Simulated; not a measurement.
## Calculated I-127 nuclear quadrupole resonance for CeI4O12

Cell: an entry of the Crystallography Open Database (COD), ions relaxed with PBE at fixed cell.

Space group P4_2/n:1 (No. 86); a = 9.9000, c = 5.3200 Å.

| site | Wyckoff | site symmetry | x | y | z |
| --- | --- | --- | --- | --- | --- |
| Ce | 2b | -4.. | 0.0000 | 0.0000 | 0.5000 |
| I | 8g | 1 | 0.2764 | 0.9967 | 0.0344 |
| O11 | 8g | 1 | 0.1956 | 0.9119 | 0.3032 |
| O19 | 8g | 1 | 0.1527 | 0.9228 | 0.8079 |
| O27 | 8g | 1 | 0.4124 | 0.8761 | 0.9893 |

One atom of each set is listed.

Method: Kohn–Sham DFT, PBE, plane waves and PAW, scalar-relativistic, 420 eV cutoff, Γ-centred 2×2×4 k-points, Fermi–Dirac smearing 0.02 eV.

I-127: I = 5/2, Q = -688.2 mb (year-2017 value). Static lattice, zero field.

Problem. The simulated lines lie at 136.8, 248.6 MHz. What are |C_Q|, η and |V_zz| at I?

Solution. For I = 5/2 and η = 0 the lines are 3|C_Q|/20 and twice that; η pulls their ratio below 2. Here |C_Q| = 842 MHz, η = 0.28 and |V_zz| = 50.6 × 10²¹ V/m². The calculation gives V_zz negative; the lines don't show the sign. The site has 3 O at 1.82–1.87 Å.

At I V_zz stands upright on the plane through its three neighbours (within 7°).

Without spin–orbit coupling the gradients at and beside I can be off by some per cent, at some sites by more. The database positions were far from equilibrium, so the relaxed structure may not be the compound's real one.

Run time: the run behind this (34 atoms in its input) needed 12 min on one thread of Arm Neoverse V2. Launch command: `dft run input.yaml --threads 1 --pin off --max-ram 3072MiB --backend cpu --events-out ev --progress --plain --runs-dir out`. The host was shared, so the time is rough. The program was a development build.
